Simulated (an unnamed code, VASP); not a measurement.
Given: the input of a run of the unnamed code on TlCl.

File input.yaml:

```yaml
crystal:
  lattice:
    - [3.834, 0.0, 0.0]
    - [0.0, 3.834, 0.0]
    - [0.0, 0.0, 3.834]
  atoms:
    - { symbol: Tl, position: [0.0, 0.0, 0.0] }
    - { symbol: Cl, position: [0.5, 0.5, 0.5] }
hamiltonian:
  xc: b3lyp
  pseudopotentials: { kind: paw }
kpoints:
  mp_grid: { grid: [4, 4, 4] }
scf:
  occupations: { method: fermi_dirac, width: 0.05 }
output:
  forces: true
  stress: true
relax:
  f_tol: 0.01
  max_steps: 40
  cell: { stress_tol: 0.05 }
```

Potentials or basis: unnamed-code PAW.

Launch:

```sh
$ dft run input.yaml --threads 2 --pin off --max-ram 5632MiB --backend cpu --events-out ev --progress --plain --runs-dir out
```

**Question.** Translate it to VASP 6.6.1. Potentials there: VASP PAW PBE potentials, release 64 (Tl_d, Cl).

**Answer.** As run (the cutoff follows the program's own potentials):

File POSCAR:

```
TlCl
1.0
    3.8340000000      0.0000000000      0.0000000000
    0.0000000000      3.8340000000      0.0000000000
    0.0000000000      0.0000000000      3.8340000000
Tl Cl
1 1
Direct
    0.0000000000      0.0000000000      0.0000000000
    0.5000000000      0.5000000000      0.5000000000
```

INCAR.step1

```
SYSTEM = TlCl
  PREC = Accurate
  ENCUT = 600
  EDIFF = 1E-5
  ISMEAR = -1
  SIGMA = 0.05
  LREAL = .False.
  LASPH = .True.
  NELM = 80
  ALGO = Normal
  LWAVE = .True.
  LCHARG = .False.
  GGA = PE
```

Contents of INCAR.step2:

```
SYSTEM = TlCl
  PREC = Accurate
  ENCUT = 600
  EDIFF = 1E-6
  ISMEAR = -1
  SIGMA = 0.05
  LREAL = .False.
  LASPH = .True.
  NELM = 80
  ALGO = Normal
  ISIF = 3
  LWAVE = .False.
  LCHARG = .False.
  GGA = B3
  LHFCALC = .True.
  AEXX = 0.2
  AGGAX = 0.72
  AGGAC = 0.81
  ALDAC = 0.19
  PRECFOCK = Fast
  HFRCUT = -1
  IBRION = 2
  NSW = 60
  EDIFFG = -0.01
  ISTART = 1
```

File KPOINTS:

```
Automatic mesh
0
Gamma
  4 4 4
  0 0 0
```

Potentials or basis: VASP PAW PBE potentials, release 64 (Tl_d, Cl).

The run is started by

```sh
$ cat potpaw_PBE.64/Tl_d/POTCAR potpaw_PBE.64/Cl/POTCAR > POTCAR
$ cp INCAR.step1 INCAR
$ mpirun -np 1 vasp_std > vasp.out
$ cp INCAR.step2 INCAR
$ mpirun -np 1 vasp_std > vasp.out
```

Both were run:

|  | VASP | unnamed code | unnamed code less VASP |
| --- | --- | --- | --- |
| gap on the k mesh at the Fermi level, each at its own relaxed structure (eV) | 3.58 | 3.60 | +0.021 |
| relaxed volume (Å³/atom) | 31.49 | 31.49 | -0.004 |
| relaxed cell length with the largest relative difference (Å) | 3.979 | 3.979 | -0.0002 |
| energy change over the relaxation (meV/atom) | -27 | -27 | +0.1 |

Caveats: spin-orbit coupling is left out, which as a rule narrows the gap of such compounds by several tenths of an eV; the volume moved by +12 % from the deposited cell, more than functionals usually miss; the PAW data sets were made with another functional, which shifts forces and pressure a little (VASP); the plane-wave basis is chosen anew once the cell has moved, so the energies of steps on either side of that aren't comparable (unnamed code); the PAW data sets come from PBE, with cores solved anew for the run's functional, which leaves a small shift of forces and pressure (unnamed code). A k mesh can miss the band edges. Zero-point motion and thermal expansion aren't in these numbers.

Time and hardware:

- unnamed code: 189 s of wall time on 2 threads of an Intel Xeon at 2.5 GHz (Skylake/Cascade Lake), started by `dft run input.yaml --threads 2 --pin off --max-ram 5632MiB --backend cpu --events-out ev --progress --plain --runs-dir out`.

Each time is that of a single run on a shared host, so it is rough. The unnamed code's time covers its whole relaxation, of 5 steps. The unnamed code was a development build.
